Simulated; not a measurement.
Space group P-3m1 (No. 164). a = 3.889 Å, b = 3.889 Å, c = 6.569 Å, α = 90.00°, β = 90.00°, γ = 120.00°
```
atom site symmetry x y z
  Hf    1a      -3m.  0.0000  0.0000  0.0000
  Te    2d       3m.  0.3333  0.6667  0.2728
```

Equation of state of this HfTe₂ structure (not necessarily the ground state), with shape and atoms relaxed at each volume where symmetry leaves them free. It has no gap at any of these volumes. Method: DFT PBE+D3(BJ), scalar-relativistic, plane waves, PAW.

Settings: cutoff 420 eV, Γ-centred mesh 12×12×6 on the computed 3-atom cell, Gaussian smearing of 0.10 eV; no spin polarisation.

```
V (Å³/atom) E − E(largest V) (meV/atom) P (GPa)
     25.233                        37.28     6.16
     26.093                         9.67     4.12
     26.954                        -7.94     2.43
     27.814                       -17.21     1.04
     28.674                       -19.86    -0.01
     29.534                       -17.47    -0.86
     30.395                       -11.41    -1.45
     31.542                         0.00    -1.81
```

Problem. Fit a third-order Birch–Murnaghan equation to E(V).

Solution. V0 = 28.68 Å³/atom, B0 = 30 GPa, B0' = 8.3.

Spin-orbit coupling is left out, which matters for the bands of heavy elements.

Wall time of the runs with 3 atoms in the input, where recorded: PBE+D3(BJ) cell relaxation, 27 s; PBE+D3(BJ) fixed-volume relaxation (7 runs), 49 to 68 s each. They ran on one thread of Arm Neoverse V2. Each time covers all that its run computed. The hosts were shared, and the program was a development build.
